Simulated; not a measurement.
InCo3N:

```xyz
5
Lattice="3.8271 0.0000 0.0000 0.0000 3.8271 0.0000 0.0000 0.0000 3.8271" Properties=species:S:1:pos:R:3 pbc="T T T"
In    0.0000    0.0000    0.0000
Co    0.0000    1.9136    1.9136
Co    1.9136    0.0000    1.9136
Co    1.9136    1.9136    0.0000
N     1.9136    1.9136    1.9136
```

The cell comes from a database or a generator and needn't be the stable form of this composition.

Base run:

```yaml
Program: an electronic-structure code
Functional: LDA
Potentials_or_basis: built-in PAW
Cutoff: "420 eV (not typed: the program's choice for these potentials)"
k_mesh: 5 × 5 × 5
Occupations: fermi-dirac, width 0.05 eV
Spin: collinear spin, ferromagnetic start
Starting_moments: "[0.0, 2.0, 2.0, 2.0, 0.0] μB"
```

Its results: band gap on the k mesh none (metal or under the smearing width); pressure -13.4 GPa; net moment 2.31 μB per cell; site moments In -0.03; Co +0.73; N +0.08 μB.

Problem. The run is repeated on the same cell with these changes: functional from LDA to PBEsol. What comes out?

Solution. Band gap on the k mesh none (metal or under the smearing width); pressure -6.1 GPa; net moment 2.62 μB per cell; site moments In -0.03; Co +0.83; N +0.09 μB.

PBEsol binds less tightly than LDA, so the same cell stands under more pressure.

Caveats: spin-orbit coupling is left out, which moves the levels of the heavy elements; the PAW data sets come from PBE, with cores solved anew for the run's functional, which leaves a small shift of forces and pressure.

Wall-clock times with 5 atoms in the input: PBEsol band structure, 11 s; LDA band structure, 15 s. They ran on 2 threads of Arm Neoverse V1. Launch command: `dft run input.yaml --threads 2 --pin off --max-ram 5632MiB --backend cpu --events-out ev --progress --plain --runs-dir out`. This isn't a like-for-like benchmark. The hosts were shared with other jobs. The program was a development build.
